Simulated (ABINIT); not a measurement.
The system is SrMoO3.

```
CELL_PARAMETERS angstrom
4.08058 0.00000 0.00000
0.00000 4.08058 0.00000
0.00000 0.00000 4.08058
ATOMIC_POSITIONS crystal
Mo 0.00000 0.00000 0.00000
Sr 0.50000 0.50000 0.50000
O 0.00000 0.00000 0.50000
O 0.00000 0.50000 0.00000
O 0.50000 0.00000 0.00000
```

The cell is a database's computed one.

Base run:

```yaml
Program: ABINIT 10.8.3 (patched build)
Functional: PBE
Potentials_or_basis: JTH PAW PBE v2.0
Cutoff: 626 eV
k_mesh: 7 × 7 × 7
Occupations: fermi-dirac, width 0.05 eV
Spin: no spin polarisation
```

Its results: band gap on the k mesh none (metal or under the smearing width); pressure -10.0 GPa.

After a change of settings the same cell gave: band gap on the k mesh none (metal or under the smearing width); pressure -16.6 GPa. Which change was it?
A. functional from PBE to SOGGA
B. functional from PBE to PBEsol; k mesh from 7 × 7 × 7 to 4 × 4 × 4
C. functional from PBE to PBEsol
D. functional from PBE to PBEsol; k mesh from 7 × 7 × 7 to 6 × 6 × 6

A.

SOGGA binds more tightly than PBE, so the same cell stands under less pressure.

Caveats: so large a pressure means that the cell lies far from this level's equilibrium, or that cutoff or potentials fall short (some runs); the potentials were made for another functional, which shifts forces and pressure (some runs).

Cost: 12 timed runs behind this (inputs of 5 atoms) took 28 s to 2.4 min of wall time each (median 1.8 min), on one thread of Arm Neoverse V1 or Arm Neoverse V2. For example: PBE single point, 28 s; PBEsol single point (3 runs), 32 s to 1.8 min each; PBEsol band structure, 1.7 min; SOGGA band structure, 2 min; PBE band structure, 2.1 min. This isn't a like-for-like benchmark. The hosts were shared with other jobs.
